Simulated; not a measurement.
**Debugging a calculation of Hf₃Si₂**

Intended: Hf₃Si₂, PBE, plane waves and PAW. The input:

```yaml
crystal:
  lattice:
    - [6.98985191, 0.0, 0.0]
    - [0.0, 6.98985191, 0.0]
    - [0.0, 0.0, 3.66328402]
  atoms:
    - { symbol: Hf, position: [0.67322933, 0.82677067, 0.5] }
    - { symbol: Hf, position: [0.82677067, 0.32677067, 0.5] }
    - { symbol: Hf, position: [0.32677067, 0.17322933, 0.5] }
    - { symbol: Hf, position: [0.17322933, 0.67322933, 0.5] }
    - { symbol: Hf, position: [0.5, 0.5, 0.0] }
    - { symbol: Hf, position: [0.0, 0.0, 0.0] }
    - { symbol: Si, position: [0.62360275, 0.12360275, 0.0] }
    - { symbol: Si, position: [0.87639725, 0.62360275, 0.0] }
    - { symbol: Si, position: [0.12360275, 0.37639725, 0.0] }
    - { symbol: Si, position: [0.37639725, 0.87639725, 0.0] }
basis:
  ecutwfc: 420
kpoints:
  mp_grid: { grid: [6, 6, 10] }
hamiltonian:
  xc: pbe96
scf:
  occupations: { method: gaussian, width: 0.1 }
output:
  forces: true
  stress: true
  eigenvalues: true
```

Command:

```bash
dft run input.yaml --threads 2 --pin off --max-ram 5120MiB --backend cpu --events-out ev --progress --plain --runs-dir out
```

The program printed:

```text
Error: YAML parse error: error: line 22 column 7: hamiltonian.xc: unknown variant `pbe96`, expected one of `lda`, `lda-pw`, `pw92`, `pbe`, `pbesol`, `rpbe`, `revpbe`, `blyp`, `pbe0`, `revpbe0`, `b3lyp`, `b3lyp5`, `hse06`, `wpbeh`, `hiss`, `lc_wpbe`, `cam_b3lyp`, `hf`, `r2scan`, `r2scanh`, `r2scan0`, `r2scan50`
  --> <input>:22:7
   |
20 |   mp_grid: { grid: [6, 6, 10] }
21 | hamiltonian:
22 |   xc: pbe96
   |       ^ hamiltonian.xc: unknown variant `pbe96`, expected one of `lda`, `lda-pw`, `pw92`, `pbe`, `pbesol`, `rpbe`, `revpbe`, `blyp`, `pbe0`, `revpbe0`, `b3lyp`, `b3lyp5`, `hse06`, `wpbeh`, `hiss`, `lc_wpbe`, `cam_b3lyp`, `hf`, `r2scan`, `r2scanh`, `r2scan0`, `r2scan50`
23 | scf:
24 |   occupations: { method: gaussian, width: 0.1 }
   |
```

**Question.** Why did this happen?

**Answer.** The fault is a functional's name that the program doesn't know. The name isn't in the program's list. The cure is a listed name.

Mended input, as a difference:

```diff
 hamiltonian:
-  xc: pbe96
+  xc: pbe
```

The mended run converges, with a largest force of 0.053 eV/Å, no gap.

Time of the mended run: 97 s on 2 threads of Intel(R) Xeon(R) Processor @ 2.50GHz (Skylake/Cascade Lake), with other jobs on the host, peak memory 1.1 GiB.